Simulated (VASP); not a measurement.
The system is NbRh.

```xyz
2
Lattice="2.8420 0.0000 0.0000 0.0000 2.8420 0.0000 0.0000 0.0000 3.8090" Properties=species:S:1:pos:R:3 pbc="T T T"
Rh    1.4210    1.4210    1.9045
Nb    0.0000    0.0000    0.0000
```

- Program: VASP 6.6.1
- Task: relaxation of cell and atoms
- Functional: optB88-vdW
- Potentials or basis: VASP PAW PBE potentials, release 64 (Rh_pv, Nb_sv)
- Cutoff: 600 eV
- k mesh: 9 × 9 × 7
- Occupations: fermi-dirac, width 0.05 eV
- Spin: no spin polarisation

At the start: pressure 6.7 GPa; volume 15.38 Å³/atom.

Q: Where does the relaxation end?

A: Over 6 steps the energy falls by 10.5 meV/atom and the volume is 15.80 Å³/atom (+2.7 %); space group P4/mmm (No. 123, to 0.05 Å).

Step by step:
| step | energy change (eV) | largest force (eV/Å) | pressure (GPa) | volume (Å³) |
| --- | --- | --- | --- | --- |
| 1 | 0.0000 | 0.0000 | 6.68 | 30.77 |
| 2 | 0.0662 | 0.0000 | -12.51 | 33.71 |
| 3 | -0.0196 | 0.0000 | -0.42 | 31.68 |
| 4 | -0.0196 | 0.0000 | -0.28 | 31.66 |
| 5 | -0.0211 | 0.0000 | -0.04 | 31.61 |
| 6 | -0.0211 | 0.0000 | 0.00 | 31.61 |

Final structure:
```
CELL_PARAMETERS angstrom
2.85262 0.00000 0.00000
0.00000 2.85262 0.00000
0.00000 0.00000 3.88422
ATOMIC_POSITIONS crystal
Rh 0.50000 0.50000 0.50000
Nb 0.00000 0.00000 0.00000
```

Caveat: the PAW data sets were made with another functional, which shifts forces and pressure a little.

Timing: the optB88-vdW cell relaxation behind this (2 atoms in its input) took 2.1 min (wall time) on one MPI rank of Intel Xeon 6975P-C (Granite Rapids). Command: `mpirun -np 1 vasp_std > vasp.out`. The host was shared with other jobs, which can slow a run.
